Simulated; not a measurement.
**Cs₂AgSbBr₆ (Fm-3m) under several functionals**

Plane-wave DFT with scalar-relativistic PAW potentials. The same structure was relaxed (cell and atoms, symmetry kept) in separate runs at each level. Whether it is the stable form of this composition wasn't checked. No spin polarisation.

```tsv
level	cutoff (eV)	k mesh	V (Å³/atom)	a (Å)	gap (eV)	B0 (GPa)
PBEsol	420	4×4×4	34.024	11.082	0.64	–
PBE+D3(BJ)	420	4×4×4	35.116	11.199	0.79	–
PBE	420	4×4×4	36.828	11.378	0.89	–
```

**Question.** Where does r2SCAN (500 eV, k mesh 4×4×4) fall?

**Answer.** V (Å³/atom) 35.520, a (Å) 11.242, gap (eV) 1.13, B0 (GPa) 25. Its volume is between those of PBE+D3(BJ) and PBE. The usual order of volumes, PBEsol < PBE, holds here (34.024, 36.828 Å³/atom). As a rule PBEsol, built on the gradient expansion of slowly varying densities, lies between LDA and PBE; PBE's stronger gradient term for exchange weakens bonds. Adding D3 to PBE changes the volume by -4.6 %; the term is attractive, so it pulls cells in. In ionic crystals its C6 for cations, set by coordination number and not by charge, is often too large, so it can pull in too far. r2SCAN lies 3.6 % under PBE in volume. Each gap belongs to its own cell, so it mixes the functional's effect with that of the volume; gaps are the least found on the k mesh or on a band path.

Spin-orbit coupling is left out, which matters for the bands of heavy elements.

Wall times with 10 atoms in the input, where recorded: PBE cell relaxation, 23 s; r2SCAN relaxation (4 runs), 45 to 57 s each; r2SCAN cell relaxation, 79 s; PBE+D3(BJ) cell relaxation, 83 s; PBEsol cell relaxation, 91 s. They ran on 2 threads of Arm Neoverse V1 or Intel Xeon at 2.5 GHz (Skylake/Cascade Lake). This isn't a like-for-like benchmark. The hosts were shared, and the program was a development build.
